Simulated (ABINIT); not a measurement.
# TiPd (Pm-3m) in ABINIT: reference runs, part 2 of 2

ABINIT 10.8.3 (patched build). The steps go on from the part before.

### 3 Single point, PBE (atoms moved at random, drawn with an rms of 0.05 Å)

Contents of run.abi:

```
pp_dirpath "./"
pseudos "Pd.GGA_PBE-JTH.xml, Ti.GGA_PBE-JTH.xml"

acell 3*1.0 Angstrom
rprim
     3.1800000000     0.0000000000     0.0000000000
     0.0000000000     3.1800000000     0.0000000000
     0.0000000000     0.0000000000     3.1800000000
ntypat 2
znucl 46 22
natom 2
typat 1 2
xred
    -0.0124700000     0.0034690000     0.0022850000
     0.5112770000     0.4998440000     0.5009190000
chkprim 0
chksymtnons 0
tolsym 1.0e-6

ecut 598.650497 eV
pawecutdg 44.0

kptopt 1
ngkpt 8 8 8
nshiftk 1
shiftk 0.0 0.0 0.0

ixc 11

nband 19
occopt 3
tsmear 0.05 eV

nstep 100
tolvrs 1.0e-9

iomode 3
prtwf 0
prteig 0
prtebands 0
enunit 1
prtden 1
prtvha 1
prtvclmb 1
prtpot 1
```

Potentials or basis: JTH PAW PBE v2.0.

Run with:

```
> abinit run.abi > log 2>&1
```

run.abo:

```text
.Version 10.8.3 of ABINIT
 Symmetries : space group P1 (#  1); Bravais aP (primitive triclinic)
================================================================================
 Values of the parameters that define the memory need of the present run
     intxc =       0    ionmov =       0      iscf =      17    lmnmax =      18
     lnmax =       6     mgfft =      27  mpssoang =       3    mqgrid =    3001
     natom =       2  nloc_mem =       2    nspden =       1   nspinor =       1
    nsppol =       1      nsym =       1    n1xccc =       1    ntypat =       2
    occopt =       3   xclevel =       2
       mpw =        1081          nfft =       19683          nkpt =         260
 PAW method is used; the additional fine FFT grid is defined by:
   mgfftf=        36    nfftf =     46656
================================================================================
================================================================================

--------------------------------------------------------------------------------
------------- Echo of variables that govern the present computation ------------
--------------------------------------------------------------------------------
 -outvars: echo values of preprocessed input variables --------
            acell      1.8897261259E+00  1.8897261259E+00  1.8897261259E+00 Bohr
              amu      1.06420000E+02  4.78800000E+01
          chkprim           0
      chksymtnons           0
             ecut      2.20000000E+01 Hartree
           enunit           1
                       outvar_i_n : Printing only first  50 k-points.
              ixc          11
                       outvar_i_n : Printing only first  50 k-points.
         kptrlatt        8    0    0      0    8    0      0    0    8
          kptrlen      4.80746326E+01
            natom           2
            nband          19
            ngfft          27      27      27
          ngfftdg          36      36      36
             nkpt         260
            nstep         100
             nsym           1
           ntypat           2
                       prtocc : prtvol=0, do not print more k-points.
           occopt           3
        pawecutdg      4.40000000E+01 Hartree
         pawxcdev           0
        prtebands           0
           prteig           0
           prtpot           1
         prtvclmb           1
           prtvha           1
            prtwf           0
            rprim      3.1800000000E+00  0.0000000000E+00  0.0000000000E+00
                       0.0000000000E+00  3.1800000000E+00  0.0000000000E+00
                       0.0000000000E+00  0.0000000000E+00  3.1800000000E+00
          spgroup           1
           tolsym      1.00000000E-06
           tolvrs      1.00000000E-09
           tsmear      1.83746611E-03 Hartree
            typat      1  2
           useylm           1
                       outvars : Printing only first  50 k-points.
           xangst     -3.9654600000E-02  1.1031420000E-02  7.2663000000E-03
                       1.6258608600E+00  1.5895039200E+00  1.5929224200E+00
            xcart     -7.4936333632E-02  2.0846362580E-02  1.3731316949E-02
                       3.0724317442E+00  3.0037270849E+00  3.0101871136E+00
             xred     -1.2470000000E-02  3.4690000000E-03  2.2850000000E-03
                       5.1127700000E-01  4.9984400000E-01  5.0091900000E-01
            znucl       46.00000   22.00000

================================================================================

 chkinp: Checking input parameters for consistency.

================================================================================
== DATASET  1 ==================================================================

--- !DatasetInfo
iteration_state: {dtset: 1, }
dimensions: {natom: 2, nkpt: 260, mband: 19, nsppol: 1, nspinor: 1, nspden: 1, mpw: 1081, }
cutoff_energies: {ecut:  22.0, pawecutdg:  44.0, }
[... 109 lines left out ...]
xred      :
- [ -1.2470E-02,   3.4690E-03,   2.2850E-03, Pd]
- [  5.1128E-01,   4.9984E-01,   5.0092E-01, Ti]
cartesian_forces: # hartree/bohr
- [  4.56987404E-03,  -6.72135222E-04,  -2.36105506E-04, ]
- [ -4.56987404E-03,   6.72135222E-04,   2.36105506E-04, ]
force_length_stats: {min:   4.62506868E-03, max:   4.62506868E-03, mean:   4.62506868E-03, }
...

 Integrated electronic density in atomic spheres:
 ------------------------------------------------
 Atom  Sphere_radius  Integrated_density
    1        2.51165         16.99414687
    2        2.30803         10.07302124

================================================================================

 ----iterations are completed or convergence reached----

 Mean square residual over all n,k,spin=   11.342E-08; max=  10.380E-05
 reduced coordinates (array xred) for    2 atoms
      -0.012470000000      0.003469000000      0.002285000000
       0.511277000000      0.499844000000      0.500919000000
 rms dE/dt=  1.6048E-02; max dE/dt=  2.7648E-02; dE/dt below (all hartree)
    1      -0.027276195792      0.003827261451      0.001297984470
    2       0.027647558120     -0.004250902023     -0.001539686895

 cartesian coordinates (angstrom) at end:
    1     -0.03965460000000     0.01103142000000     0.00726630000000
    2      1.62586086000000     1.58950392000000     1.59292242000000

 cartesian forces (hartree/bohr) at end:
    1      0.00456987403901    -0.00067213522225    -0.00023610550586
    2     -0.00456987403901     0.00067213522225     0.00023610550586
 frms,max,avg= 2.6702846E-03 4.5698740E-03  -3.090E-05  3.525E-05  2.011E-05 h/b

 cartesian forces (eV/Angstrom) at end:
    1      0.23499237135186    -0.03456258277498    -0.01214103326206
    2     -0.23499237135186     0.03456258277498     0.01214103326206
 frms,max,avg= 1.3731156E-01 2.3499237E-01  -1.589E-03  1.813E-03  1.034E-03 e/A
 length scales=  1.889726125908  1.889726125908  1.889726125908 bohr
              =  1.000000000000  1.000000000000  1.000000000000 angstroms
 Fermi (or HOMO) energy (eV) =  10.15704   Average Vxc (eV)= -11.73852
 Eigenvalues (   eV  ) for nkpt= 260  k points:
 kpt#   1, nband= 19, wtk=  0.00195, kpt=  0.0000  0.0000  0.0000 (reduced coord)
 -74.95293  -47.33990  -40.65215  -40.65203  -40.64681  -23.49809  -23.49801  -23.49683
   2.87914    5.07490    5.09440    7.15896    7.17796    7.17800   10.60031   10.63632
  12.27483   12.27497   12.29235
 prteigrs : prtvol=0 or 1, do not print more k-points.

--- !EnergyTerms
iteration_state     : {dtset: 1, }
comment             : Components of total free energy in Hartree
kinetic             :  2.06272598958731E+01
hartree             :  2.81714300010496E+01
xc                  : -7.51942081618701E+00
Ewald energy        : -1.39264177597706E+02
psp_core            :  9.81965223648024E+00
local_psp           : -8.95083812843890E+01
PAW spherical_terms : -9.82875602046629E+00
internal            : -1.87502393585346E+02
'-kT*entropy'       : -1.09341509568751E-03
total_energy        : -1.87503487000441E+02
total_energy_eV     : -5.10222980723728E+03
...

--- !EnergyTermsDC
iteration_state     : {dtset: 1, }
comment             : '"Double-counting" decomposition of free energy'
band_energy         : -1.95891488918967E+01
Ewald energy        : -1.39264177597706E+02
psp_core            :  9.81965223648024E+00
xc_dc               : -2.71452856848763E+01
PAW spherical_terms : -1.13234082567061E+01
internal            : -1.87502368194705E+02
'-kT*entropy'       : -1.09341509568751E-03
total_energy_dc     : -1.87503461609801E+02
total_energy_dc_eV  : -5.10222911632276E+03
...

--- !EnergyTermsWithPAWCore
iteration_state     : {dtset: 1, }
comment             : 'Components of total free energy, including PAW core contributions'
Total energy        : -5.89987108545771E+03
Total energy DC     : -5.89987106006707E+03
Total energy (eV)   : -1.60543670907885E+05
Total energy DC (eV): -1.60543670216970E+05
...

 Cartesian components of stress tensor (hartree/bohr^3)
  sigma(1 1)=  1.82195225E-06  sigma(3 2)= -2.22171683E-07
  sigma(2 2)= -2.51876370E-06  sigma(3 1)=  4.49806224E-07
  sigma(3 3)= -2.31130058E-06  sigma(2 1)=  1.17902585E-06

-Cartesian components of stress tensor (GPa)         [Pressure=  2.9501E-02 GPa]
- sigma(1 1)=  5.36036858E-02  sigma(3 2)= -6.53651659E-03
- sigma(2 2)= -7.41045864E-02  sigma(3 1)=  1.32337560E-02
- sigma(3 3)= -6.80008107E-02  sigma(2 1)=  3.46881382E-02

== END DATASET(S) ==============================================================
================================================================================

 -outvars: echo values of variables after computation  --------
            acell      1.8897261259E+00  1.8897261259E+00  1.8897261259E+00 Bohr
           etotal     -1.8750346161E+02
            fcart      4.5698740390E-03 -6.7213522225E-04 -2.3610550586E-04
                      -4.5698740390E-03  6.7213522225E-04  2.3610550586E-04
            rprim      3.1800000000E+00  0.0000000000E+00  0.0000000000E+00
                       0.0000000000E+00  3.1800000000E+00  0.0000000000E+00
                       0.0000000000E+00  0.0000000000E+00  3.1800000000E+00
           strten      1.8219522488E-06 -2.5187636959E-06 -2.3113005773E-06
                      -2.2217168308E-07  4.4980622443E-07  1.1790258531E-06
           xangst     -3.9654600000E-02  1.1031420000E-02  7.2663000000E-03
                       1.6258608600E+00  1.5895039200E+00  1.5929224200E+00
             xred     -1.2470000000E-02  3.4690000000E-03  2.2850000000E-03
                       5.1127700000E-01  4.9984400000E-01  5.0091900000E-01
 Calculation completed.
```

Results:

* Free energy: -5102.2291 eV
* Pressure: 0.0 GPa
* Largest force: 0.238 eV/Å
* Band gap on the k mesh: none (metal or under the smearing width)
* Valence electrons inside the program's atomic spheres: Pd 16.99; Ti 10.07

Forces on the atoms (eV/Å):
```
Pd   0.235 -0.035 -0.012
Ti  -0.235  0.035  0.012
```

Stress tensor (GPa, compression positive):
```
-0.05 -0.03 -0.01
-0.03  0.07  0.01
-0.01  0.01  0.07
```

Levels at points of the mesh, in eV from the Fermi level:
```csv
k point,band 11,band 12,band 13,band 14,band 15,band 16,band 17,band 18,band 19
"(0.00, 0.00, 0.00)",-5.06,-3.00,-2.98,-2.98,0.44,0.48,2.12,2.12,2.14
"(0.50, 0.00, 0.00)",-3.42,-3.29,-3.29,-2.62,-0.80,-0.55,0.40,0.40,1.55
"(0.00, 0.50, 0.00)",-3.42,-3.31,-3.30,-2.61,-0.79,-0.54,0.41,0.42,1.55
"(0.50, 0.50, 0.00)",-3.92,-3.91,-1.91,-0.71,0.49,0.56,0.95,2.16,2.17
"(0.00, 0.00, 0.50)",-3.42,-3.31,-3.30,-2.61,-0.79,-0.54,0.41,0.42,1.55
"(0.50, 0.00, 0.50)",-3.91,-3.91,-1.91,-0.71,0.49,0.56,0.95,2.16,2.16
"(0.00, 0.50, 0.50)",-3.90,-3.90,-1.92,-0.72,0.54,0.54,0.88,2.14,2.20
"(0.50, 0.50, 0.50)",-4.32,-1.87,-1.87,-1.63,-1.62,-1.62,2.34,2.34,6.72
```
